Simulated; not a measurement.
# What is wrong with this input? (Ge2Sb2Te5)

The input below was meant for crystalline Ge2Sb2Te5, with PBE, plane waves and PAW.

```yaml
crystal:
  lattice:
    - [6.839136, -3.066006, 0.0]
    - [6.839136, 3.066006, 0.0]
    - [-6.830977, 0.0, 6.847609]
  atoms:
    - { symbol: Ge, position: [0.497343, 0.497343, 0.011044] }
    - { symbol: Ge, position: [0.284287, 0.284287, 0.18783] }
    - { symbol: Sb, position: [0.11187, 0.11187, 0.417352] }
    - { symbol: Sb, position: [0.901708, 0.901708, 0.587873] }
    - { symbol: Te, position: [0.399959, 0.399959, 0.597118] }
    - { symbol: Te, position: [0.206519, 0.206519, 0.809803] }
    - { symbol: Te, position: [0.008324, 0.008324, 0.006435] }
    - { symbol: Te, position: [0.795288, 0.795288, 0.196112] }
    - { symbol: Te, position: [0.594702, 0.594702, 0.386433] }
basis:
  ecutwfc: 420
kpoints:
  mp_grid: { grid: [8, 8, 6] }
hamiltonian:
  xc: pbe
  hubbard: { sites: [{ species: Fe, l: d, u_eff: 4.0 }] }
scf:
  occupations: { method: gaussian, width: 0.01 }
output:
  forces: true
  stress: true
  eigenvalues: true
```

Command:

```bash
dft run input.yaml --threads 2 --pin off --max-ram 5120MiB --backend cpu --events-out ev --progress --plain --runs-dir out
```

The program printed:

```text
Error: inconsistent input (hamiltonian.hubbard.sites[].species, crystal.atoms): hamiltonian.hubbard: Fe is not a species of this cell
```

Question: Which fault does the input hold?
A. An SCF threshold too tight for the iterations allowed
B. A Hubbard U on a species that isn't in the cell
C. Plain mixing at a large step in a long cell
D. No empty bands beside a smearing
E. One k-point for a metal

Answer: B. The entry names no atom of the cell. The cure is the entry removed.

The change to the input:

```diff
 hamiltonian:
-  hubbard: { sites: [{ species: Fe, l: d, u_eff: 4.0 }] }
```

With the mended input the run converges and gives a pressure of -0.07 GPa, a largest force of 0.153 eV/Å, a gap on the mesh of 0.05 eV.

The mended run took 5.1 min on 2 threads of Intel(R) Xeon(R) Processor @ 2.50GHz (Skylake/Cascade Lake) (shared host), peak memory 1.9 GiB.